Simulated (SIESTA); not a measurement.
Write the native input for SIESTA 5.4.2 that does the following.

- Task: single point
- Functional: PBEsol
- Potentials or basis: PseudoDojo 0.4 standard (PBEsol files)
- Basis: DZP (energy shift 0.003 Ry; two zetas on semicore shells)
- Grid cutoff: 800 Ry
- Energy shift: 0.003 Ry
- k mesh: 9 × 9 × 2
- Occupations: fermi-dirac, width 0.05 eV
- Spin: no spin polarisation

Zr2AlN:

```
Zr Al N
1.0
     3.26224    0.00000    0.00000
    -1.63112    2.82518    0.00000
     0.00000    0.00000   14.42791
Zr Al N
4 2 2
Direct
  0.66342 0.33412 0.91305
  0.33586 0.67822 0.40627
  0.34379 0.69233 0.08568
  0.67846 0.33390 0.58804
  0.32173 0.67398 0.75179
  0.67543 0.33849 0.25322
  0.00203 0.98937 0.00021
  0.97414 0.00172 0.49820
```

The cell comes from a database or a generator and needn't be the stable form of this composition.

The cell isn't the ideal one: atoms moved at random, drawn with an rms of 0.05 Å.

The input as run:

Zr2AlN.fdf

```
SystemName                      Zr2AlN
SystemLabel                     Zr2AlN
NumberOfSpecies                 3
NumberOfAtoms                   8
%block ChemicalSpeciesLabel
  1  40 Zr
  2  13 Al
  3   7 N
%endblock ChemicalSpeciesLabel

LatticeConstant                 1.0 Ang
%block LatticeVectors
     3.2622418072     0.0000000000     0.0000000000
    -1.6311209036     2.8251842783     0.0000000000
     0.0000000000     0.0000000000    14.4279100000
%endblock LatticeVectors
AtomicCoordinatesFormat         Fractional
%block AtomicCoordinatesAndAtomicSpecies
     0.6634190000     0.3341160000     0.9130540000  1  Zr
     0.3358560000     0.6782250000     0.4062660000  1  Zr
     0.3437890000     0.6923310000     0.0856770000  1  Zr
     0.6784580000     0.3338980000     0.5880380000  1  Zr
     0.3217350000     0.6739850000     0.7517930000  2  Al
     0.6754310000     0.3384910000     0.2532230000  2  Al
     0.0020300000    -0.0106320000     0.0002130000  3  N
    -0.0258640000     0.0017180000     0.4982000000  3  N
%endblock AtomicCoordinatesAndAtomicSpecies

%block kgrid.MonkhorstPack
    9   0   0  0.0
    0   9   0  0.0
    0   0   2  0.0
%endblock kgrid.MonkhorstPack
XC.Functional                   GGA
XC.Authors                      PBEsol
PAO.BasisSize                   DZP
PAO.EnergyShift                 0.003 Ry
Mesh.Cutoff                     800 Ry
OccupationFunction              FD
ElectronicTemperature           0.05 eV
MaxSCFIterations                120
SCF.MustConverge                false
SCF.Mixer.Method                Pulay
SCF.Mixer.Weight                0.25
SCF.Mixer.History               8
SCF.DM.Tolerance                5.0e-05
SCF.H.Tolerance                 1.0e-03 eV
WriteForces                     true
Charge.Mulliken                 end
%block PAO.Basis
  Zr 5
  n=4 0 2
    3.497 0.000
  n=5 0 2
    8.986 0.000
  n=4 1 2
    4.065 0.000
  n=5 1 1
    8.986
  n=4 2 2
    7.326 0.000
%endblock PAO.Basis
```

Potentials or basis: PseudoDojo 0.4 standard (PBEsol files), DZP (energy shift 0.003 Ry; two zetas on semicore shells).

Run with:

```console
$ siesta < Zr2AlN.fdf > Zr2AlN.out 2>&1
```

Results of the run:

The pressure is -2.9 GPa. The largest force is 1.213 eV/Å and the band gap on the k mesh is none (metal or under the smearing width).

Caveat: the basis of atomic orbitals isn't converged, which shifts pressures, moduli and gaps.

Run time: 7.3 min on 1 thread of Arm Neoverse V1, with other jobs on the host, peak memory 0.9 GiB.
